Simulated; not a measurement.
# Field gradients of LuPO4 from run to run

Cell of run 1: a COD entry.

```cif
data_LuPO4
_symmetry_space_group_name_H-M 'I4_1/amd:1'
_symmetry_Int_Tables_number 141
_cell_length_a 6.7914
_cell_length_b 6.7914
_cell_length_c 5.9585
_cell_angle_alpha 90.000
_cell_angle_beta 90.000
_cell_angle_gamma 90.000
loop_
_atom_site_label
_atom_site_type_symbol
_atom_site_symmetry_multiplicity
_atom_site_Wyckoff_symbol
_atom_site_fract_x
_atom_site_fract_y
_atom_site_fract_z
Lu Lu 4 a 0.0000 0.5000 0.2500
P P 4 b 0.0000 0.0000 0.5000
O O 16 h 0.0000 0.1775 0.3410
```

One atom of each set is listed; the run and its k-mesh use a cell of 12 atoms with edges of 5.65, 5.65, 5.65 Å.

Relaxed positions (PBE, cell held):

Lu (0.0000, 0.5000, 0.2500)
P (0.0000, 0.0000, 0.5000)
O (0.0000, 0.1776, 0.3371)

All runs are DFT with the program (plane waves and PAW, scalar-relativistic unless spin–orbit coupling is named, Γ-centred meshes, Fermi–Dirac smearing where given) in this cell.

Run 1: PBE, gradients read without the response of the cores, atoms as given; 420 eV, 6×6×6 k-points, smearing 0.02 eV.
Run 2: PBE, gradients read without the response of the cores, atoms relaxed; 420 eV, 6×6×6 k-points, smearing 0.02 eV.
Run 3: r2SCAN, gradients read without the response of the cores, at the relaxed atoms; 500 eV, 6×6×6 k-points, smearing 0.02 eV.

| run | Lu V_zz (η) | P V_zz (η) | O V_zz (η) |
| --- | --- | --- | --- |
| 1 | -1.99 (0.00) | -0.61 (0.00) | 9.07 (0.27) |
| 2 | -2.91 (0.00) | -0.80 (0.00) | 9.49 (0.21) |
| 3 | ? | ? | ? |

V_zz in 10²¹ V/m².

Problem. Estimate the row of run 3.

Solution. Lu: -2.33 (0.00); P: -0.98 (0.00); O: 9.69 (0.18). It lies nearest to run 2, from whose tensors on these sites it differs by 0.59 at most (largest principal value of the difference, on Lu). Taken one at a time, the positions of the atoms (as given or relaxed) move the tensors on these sites by up to 0.92 (largest principal value of the change, on Lu), the functional (r2SCAN with its higher cutoff) by 0.59 (Lu).

Without spin–orbit coupling the gradients at and beside Lu can be off by some per cent, at some sites by more. In runs 1, 3 the atoms aren't at the calculated equilibrium (largest force 0.87, 0.50 eV/Å). The cell isn't the equilibrium one in runs 1, 2 (calculated pressure 7, 5 GPa), and the entry's cell may itself be off.

Time and hardware: 3 timed runs behind this (inputs of 12 atoms) needed 13 to 31 s of wall time each, on one thread of AMD EPYC 9R14 (Zen 4). Launch command: `dft run input.yaml --threads 1 --pin off --max-ram 3072MiB --backend cpu --events-out ev --progress --plain --runs-dir out`. The hosts were shared with other jobs. The program was a development build.
